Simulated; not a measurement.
**BaRu2As2 (I4/mmm): equation of state**

One table from this session's results is given with a row withheld; the runs are named, their logs left out.

Program: an electronic-structure code. Level of theory: DFT r²SCAN, scalar-relativistic, plane waves, PAW. These are calculated values, not measurements.

## Starting point

The structure is tetragonal, space group I4/mmm (No. 139). Conventional cell: a = 4.163 Å, b = 4.163 Å, c = 12.400 Å, α = 90.00°, β = 90.00°, γ = 90.00°. Ba (site symmetry 4/mmm) has 8 As at 3.49 Å and 8 Ru at 3.73 Å as nearest neighbours. As (site symmetry 4mm) has 4 Ru at 2.42 Å and 4 Ba at 3.49 Å as nearest neighbours. Ru (site symmetry -4m2) is surrounded by 4 As at 2.42 Å.

Coordinates:

```cif
data_structure
_symmetry_space_group_name_H-M 'P 1'
_symmetry_Int_Tables_number 1
_cell_length_a 6.8631
_cell_length_b 6.8631
_cell_length_c 6.8631
_cell_angle_alpha 144.691
_cell_angle_beta 144.691
_cell_angle_gamma 50.795
_cell_volume 107.44
loop_
_atom_site_label
_atom_site_type_symbol
_atom_site_fract_x
_atom_site_fract_y
_atom_site_fract_z
_atom_site_occupancy
Ba1 Ba 0.00000 0.00000 0.00000 1
As1 As 0.65100 0.65100 0.00000 1
As2 As 0.34900 0.34900 0.00000 1
Ru1 Ru 0.75000 0.25000 0.50000 1
Ru2 Ru 0.25000 0.75000 0.50000 1
```

This cell comes from an earlier session at r²SCAN: 21.488 Å³/atom at -0.02 GPa, on a 14×14×14 mesh.

Volume factors to run: 0.980, 1.020, 0.960, 1.040.

Set-up of the first run:

Input file input.yaml:

```yaml
crystal:
  lattice:
    - [-2.0674539907, 2.0674539907, 6.1582081492]
    - [2.0674539907, -2.0674539907, 6.1582081492]
    - [2.0674539907, 2.0674539907, -6.1582081492]
  atoms:
    - { symbol: Ba, position: [0.0, 0.0, 0.0] }
    - { symbol: As, position: [0.6509997927, 0.6509997927, 0.0] }
    - { symbol: As, position: [0.3490002073, 0.3490002073, 0.0] }
    - { symbol: Ru, position: [0.75, 0.25, 0.5] }
    - { symbol: Ru, position: [0.25, 0.75, 0.5] }
basis:
  ecutwfc: 500
  ecutrho_ratio: 4
kpoints:
  mp_grid: { grid: [14, 14, 14] }
hamiltonian:
  xc: r2scan
scf:
  occupations: { method: gaussian, width: 0.05 }
output:
  forces: true
  stress: true
  eigenvalues: true
relax:
  f_tol: 0.01
  max_steps: 40
  cell: { stress_tol: 0.1, fix: [volume] }
```

Run with:

```sh
$ dft run input.yaml --threads 2 --pin off --max-ram 5120MiB --backend cpu --events-out ev --progress --plain --runs-dir out
```

Among the steps run: Volume × 0.980; Scaling the volume by 1.020; Volume × 0.960; At 1.040 of the relaxed volume.

One table of the session follows, with a row left open; its other results are not shown here.

It belongs to the step «Energy and pressure against volume». 

| volume (Å³/atom) | energy (meV/atom) | pressure (GPa) |
| --- | --- | --- |
| 20.628 | 8.98 | 3.51 |
| 21.058 | ? | ? |
| 21.488 | 0.00 | -0.02 |
| 21.917 | 2.13 | -1.53 |
| 22.347 | 8.08 | -2.87 |

Q: Estimate the row for volume (Å³/atom) = 21.058 from the others.

Worked estimate for «energy (meV/atom)». A straight line through the neighbours (20.628, 8.98) and (21.488, 0.00) gives 8.98 + (0.00 − 8.98) × (21.058 − 20.628) / (21.488 − 20.628) = 4.49; a parabola fitted to 3 rows on both sides gives 2.28.

**Answer.** energy (meV/atom): 2.12; pressure (GPa): 1.65. In «energy (meV/atom)» the line misses by +2.37 and the parabola by +0.16.

Wall-clock times with 5 atoms in the input, where recorded: r2SCAN fixed-volume relaxation (4 runs), 2.8 to 3.4 min each; r2SCAN single point, 3.3 min. They ran on 2 threads of Intel Xeon Platinum 8488C (Sapphire Rapids). The times give a sense of scale, and aren't a controlled comparison. The hosts were shared, so the times are rough. The program was a development build.
